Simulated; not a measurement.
**Zone-centre modes in AlGaN2**

All numbers below come from an electronic-structure code, DFT LDA, scalar-relativistic, plane waves, PAW. The runs took a 420 eV cutoff, a Γ-centred 12×12×6 mesh and Gaussian smearing (0.05 eV). No spin polarisation.

Reference structure (relaxed at this level; it needn't be the usual structure):

```
CELL_PARAMETERS angstrom
3.11940 0.00000 0.00000
-1.55970 2.70148 0.00000
0.00000 0.00000 5.05209
ATOMIC_POSITIONS crystal
Al 0.00000 0.00000 0.99952
Ga 0.66667 0.33333 0.49720
N 0.66667 0.33333 0.11284
N 0.00000 0.00000 0.62684
```

Harmonic modes by finite displacements of 0.02 Å, without the LO–TO term.

Problem. At this geometry, is the structure stable against these modes?

Solution. Yes: no mode is imaginary beyond 10 cm⁻¹, and only the three translations lie near zero.

Problem. List the wavenumbers in cm⁻¹.

Solution. 0, 0, 0, 185, 185, 425, 579, 579, 605, 653, 653, 716.

Cost: 1 run of about 4 core-minutes, on Intel Xeon Processor @ 2.50GHz (Skylake/Cascade Lake) (shared hosts).